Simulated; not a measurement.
## A sheet of CdCl₂ under strain

A free-standing layer, 3 atoms in a cell of 3.848 × 3.848 Å at 120° (P-3m1), 2.91 Å between its outer nuclei. The program: PBE+D3(BJ), PAW, 420 eV, 9×9×1 mesh. It is strained by x per cent equally along both axes, atoms relaxed; y is the tensile stress along x per length. The small cell can't ripple, as a free sheet would under compression.

| x (%) | y (N/m) |
| --- | --- |
| -4.0 | -1.82 |
| -2.0 | -0.86 |
| 0.0 | 0.00 |
| 2.0 | 0.74 |
| 4.0 | 1.39 |
| 7.0 | ? |

**Question.** Fit y = c1 x + c2 x² to the other rows, give the stiffness, and predict the missing row.

**Answer.** Least squares on the rows shown. y = 0.4010 x − 0.01353 x². The stiffness C11 + C12 is 100 c1 = 40 N/m, and the parabola would peak at x = 15 %, far outside the rows, so that is no strength. At x = 7.0 the fit asked for gives 2.14 N/m. The run gave 2.20 N/m, so the fit is 0.06 N/m too low, a small miss on the scale of the series. The form still works here, 38 % of the fitted range beyond its end.

Timing: 7 of the runs behind this (inputs of 3 atoms) took 3.3 to 68 s of wall time each (median 51 s), on 1 to 2 threads of Intel Xeon 6975P-C (Granite Rapids), where recorded. Some hosts were shared, so the times are rough. The program was a development build.
